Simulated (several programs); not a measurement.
A 3-atom cell of TiS2 started from a crystallographic database, relaxed with r2SCAN+rVV10 in the unnamed code, was computed with several methods. The symmetry is P-3m1 (No. 164, trigonal); a = 3.411 Å, c = 5.742 Å in the conventional setting, 19.28 Å³ an atom. Ti is surrounded by 6 S at 2.42 Å; S is surrounded by 3 Ti at 2.42 Å. (Simulation; spin polarisation is off.)

Space group P-3m1 (No. 164). a = 3.411 Å, b = 3.411 Å, c = 5.742 Å, α = 90.00°, β = 90.00°, γ = 120.00°
```json
{"atom": "Ti", "site": "1a", "symmetry": "-3m.", "x": "0.0000", "y": "0.0000", "z": "0.0000"}
{"atom": "S", "site": "2d", "symmetry": "3m.", "x": "0.6667", "y": "0.3333", "z": "0.2448"}
```

Gaps and times are for a single point on this cell; volume and bulk modulus come from each method's own relaxation or energy curve at fixed shape, which is too stiff where a cell has free coordinates or axes. Times are rough, from shared hosts (Arm Neoverse V1), and each method has its own mesh and cell size. A double dagger marks a value from a curve with shape and coordinates held. PM7 (MOPAC), GFN1-xTB (tblite), GFN2-xTB (tblite) treat a cluster of cells at its zone centre, which samples few k points: where these miss a band edge, the gap comes out too large for that reason alone. Gaps from k meshes are read at a limited set of points (mesh, symmetry points, PBE's band edges), so each method's own least gap may be somewhat smaller. xTB and the PM methods were fitted mostly to molecules, and can miss a solid's gap by electronvolts. Minimal bases can be far off for gaps. Times of the plane-wave ladder aren't listed, since it ran on unlike processors and cards. Curves at held shape can't give the bulk modulus of a layered or molecular crystal, so none is listed. d marks a direct gap, i an indirect one (no mark: not told apart), a dash a value that wasn't computed or didn't pass its checks.

```tsv
method	kind	gap (eV)	own volume (Å³/atom)	bulk modulus (GPa)	atoms computed	processor time
PBE-D3(BJ)	semilocal	–	17.98	–	3	–
r2SCAN+rVV10	semilocal	–	19.28	–	3	–
PBE-D4	semilocal	–	18.51	–	3	–
light PBE (260 eV and a coarse mesh)	light plane-wave	overlap 0.07	–	–	3	1.4 s
GFN1-xTB (tblite)	tight binding	0.24	18.78‡	–	cluster	–
GFN2-xTB (tblite)	tight binding	0.37	20.99‡	–	cluster	–
PBE/SZV (CP2K)	small basis	0.01	18.29‡	–	3	–
PBE	semilocal	overlap 0.08	–	–	3	–
LDA	semilocal	overlap 0.18	–	–	3	–
PBE/DZVP (CP2K)	small basis	overlap 0.10	19.50‡	–	3	–
r2SCAN	semilocal	0.14 i	–	–	3	–
PBE/single zeta (GPAW)	small basis	0.14 i	–	–	3	–
PM7 (MOPAC)	semi-empirical	4.12	–	–	cluster	–
HSE06	hybrid	0.61 i	–	–	3	–
PBE0	hybrid	1.26 i	–	–	3	–
```

Question: How far from the measured values lie the methods that can be set against them?

Answer:
- Volume, measured 19.08 Å³ an atom: PBE-D3(BJ) -5.8 %, r2SCAN+rVV10 +1.0 %, PBE-D4 -3.0 %.
The calculations are for a static lattice; samples hold vibrations, temperature and, in optical gaps, excitons. A measured value is shown where most reports agree with it, and only for the quantities listed. Sources: 19.08 Å³ an atom (from the lattice constants; a, experimental database value; “Crystal growth, characterization and electronic band structure of TiSeS”; Experimental value from Springer Materials database; temperature and sample not stated; 2022; arxiv:2210.12799).
